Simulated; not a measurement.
Two inputs for CaAlSiHO₅

This input was run with an electronic-structure code:

```yaml
crystal:
  lattice:
    - [5.683, 0.0, 0.0]
    - [0.0, 7.055, 0.0]
    - [0.0, 0.0, 8.542]
  atoms:
    - { symbol: Ca, position: [0.0292347046, 0.3629393403, 0.664730353] }
    - { symbol: Ca, position: [0.5292347046, 0.1370606597, 0.335269647] }
    - { symbol: Ca, position: [0.9707652954, 0.8629393403, 0.835269647] }
    - { symbol: Ca, position: [0.4707652954, 0.6370606597, 0.164730353] }
    - { symbol: Al, position: [0.7435619644, 0.2609318975, 0.9953688465] }
    - { symbol: Al, position: [0.2435619644, 0.2390681025, 0.0046311535] }
    - { symbol: Al, position: [0.2564380356, 0.7609318975, 0.5046311535] }
    - { symbol: Al, position: [0.7564380356, 0.7390681025, 0.4953688465] }
    - { symbol: Si, position: [0.5122177989, 0.6201915387, 0.8104834233] }
    - { symbol: Si, position: [0.0122177989, 0.8798084613, 0.1895165767] }
    - { symbol: Si, position: [0.4877822011, 0.1201915387, 0.6895165767] }
    - { symbol: Si, position: [0.9877822011, 0.3798084613, 0.3104834233] }
    - { symbol: H, position: [0.0197421279, 0.5255226228, 0.9932759934] }
    - { symbol: H, position: [0.5197421279, 0.9744773772, 0.0067240066] }
    - { symbol: H, position: [0.9802578721, 0.0255226228, 0.5067240066] }
    - { symbol: H, position: [0.4802578721, 0.4744773772, 0.4932759934] }
    - { symbol: O, position: [0.4894789932, 0.4287363228, 0.9294633101] }
    - { symbol: O, position: [0.9894789932, 0.0712636772, 0.0705366899] }
    - { symbol: O, position: [0.5105210068, 0.9287363228, 0.5705366899] }
    - { symbol: O, position: [0.0105210068, 0.5712636772, 0.4294633101] }
    - { symbol: O, position: [0.5738697344, 0.7891120459, 0.9333584713] }
    - { symbol: O, position: [0.0738697344, 0.7108879541, 0.0666415287] }
    - { symbol: O, position: [0.4261302656, 0.2891120459, 0.5666415287] }
    - { symbol: O, position: [0.9261302656, 0.2108879541, 0.4333584713] }
    - { symbol: O, position: [0.2657455613, 0.6482012712, 0.7111417967] }
    - { symbol: O, position: [0.7657455613, 0.8517987288, 0.2888582033] }
    - { symbol: O, position: [0.7342544387, 0.1482012712, 0.7888582033] }
    - { symbol: O, position: [0.2342544387, 0.3517987288, 0.2111417967] }
    - { symbol: O, position: [0.7433269604, 0.6121800572, 0.6932844787] }
    - { symbol: O, position: [0.2433269604, 0.8878199428, 0.3067155213] }
    - { symbol: O, position: [0.2566730396, 0.1121800572, 0.8067155213] }
    - { symbol: O, position: [0.7566730396, 0.3878199428, 0.1932844787] }
    - { symbol: O, position: [0.0047057586, 0.3975744828, 0.9349279548] }
    - { symbol: O, position: [0.5047057586, 0.1024255172, 0.0650720452] }
    - { symbol: O, position: [0.9952942414, 0.8975744828, 0.5650720452] }
    - { symbol: O, position: [0.4952942414, 0.6024255172, 0.4349279548] }
kpoints:
  mp_grid: { grid: [4, 3, 3] }
scf:
  occupations: { method: fermi_dirac, width: 0.02 }
  initial_density: { chi_scale: 0.0 }
hamiltonian:
  xc: pbe
  pseudopotentials: { kind: paw }
output:
  forces: true
  stress: true
  populations: true
  efg:
    quadrupole_moments_barn: { Ca: -0.0408, Al: 0.1466, H: 0.00285783, O: -0.02558 }
    contact_densities: true
basis:
  ecutwfc: "400 eV"
accuracy: medium
```

```sh
dft run input.yaml --threads 1 --pin off --max-ram 3072MiB --backend cpu --events-out ev --progress --plain --runs-dir out
```

It converged. Of its output the block on the nuclei alone is shown, without the SCF iterations, energies, forces and stress (one atom of each set):

```
--- PAW observables at the nuclei: V_zz in 10²¹ V/m², potentials from the cell's mean, atoms counted from 1 ---
  atom   1  Ca V_zz =    -2.694884   η = 0.1371   by run symmetry: allowed   C_q = +2.6586 MHz
            electrostatic potential = -2216.810270 V   contact ρ = 41252.942887 e/Å³
  atom   5  Al V_zz =    +2.456183   η = 0.9325   by run symmetry: allowed   C_q = +8.7066 MHz
            electrostatic potential = -1229.212128 V   contact ρ = 10078.240565 e/Å³
  atom   9  Si V_zz =    +2.067765   η = 0.9150   by run symmetry: allowed
            electrostatic potential = -1359.286745 V   contact ρ = 12802.909644 e/Å³
  atom  13  H  V_zz =    +1.868855   η = 0.0451   by run symmetry: allowed   C_q = +0.1291 MHz
            electrostatic potential = -40.616487 V   contact ρ = 2.546909 e/Å³
  atom  17  O  V_zz =    +6.615893   η = 0.7469   by run symmetry: allowed   C_q = -4.0921 MHz
            electrostatic potential = -622.993927 V   contact ρ = 2154.647158 e/Å³
  atom  21  O  V_zz =    +5.522861   η = 0.1879   by run symmetry: allowed   C_q = -3.4160 MHz
            electrostatic potential = -624.117713 V   contact ρ = 2155.634489 e/Å³
  atom  25  O  V_zz =    +6.453474   η = 0.2497   by run symmetry: allowed   C_q = -3.9916 MHz
            electrostatic potential = -623.519773 V   contact ρ = 2154.981551 e/Å³
  atom  29  O  V_zz =    +6.231239   η = 0.4364   by run symmetry: allowed   C_q = -3.8542 MHz
            electrostatic potential = -623.602528 V   contact ρ = 2154.957947 e/Å³
  atom  33  O  V_zz =    +7.470471   η = 0.6416   by run symmetry: allowed   C_q = -4.6206 MHz
            electrostatic potential = -623.050829 V   contact ρ = 2154.087305 e/Å³
```

Problem. Can these gradients be trusted, and how do they compare with a run on standard settings?

Solution. They agree with the standard run. Against the standard input the change is `scf.initial_density.chi_scale`: not typed → 0.0; `basis.ecutwfc`: not typed → 400 eV; `accuracy`: not typed → medium. A site carries the number of its first atom; V_zz in 10²¹ V/m².

| site | V_zz standard | η standard | V_zz here | η here |
| --- | --- | --- | --- | --- |
| Ca | -2.69 | 0.14 | -2.69 | 0.14 |
| Al | 2.46 | 0.93 | 2.46 | 0.93 |
| Si | 2.07 | 0.91 | 2.07 | 0.91 |
| H | 1.86 | 0.04 | 1.87 | 0.05 |
| O17 | 6.63 | 0.75 | 6.62 | 0.75 |
| O21 | 5.54 | 0.19 | 5.52 | 0.19 |
| O25 | 6.47 | 0.25 | 6.45 | 0.25 |
| O29 | 6.24 | 0.44 | 6.23 | 0.44 |
| O33 | 7.47 | 0.64 | 7.47 | 0.64 |

No V_zz moves by more than 0.02. New warnings: cutoff below recommended. In the changed run the cutoff of 400 eV lies below the one recommended for these PAW files, yet the gradients stay close to the reference.

Of two timed runs behind this (inputs of 36 atoms), the shorter took 2.1 min of wall time and the longer 7.3 min, on one thread of Arm Neoverse V1. The hosts were shared with other jobs. The program was a development build.
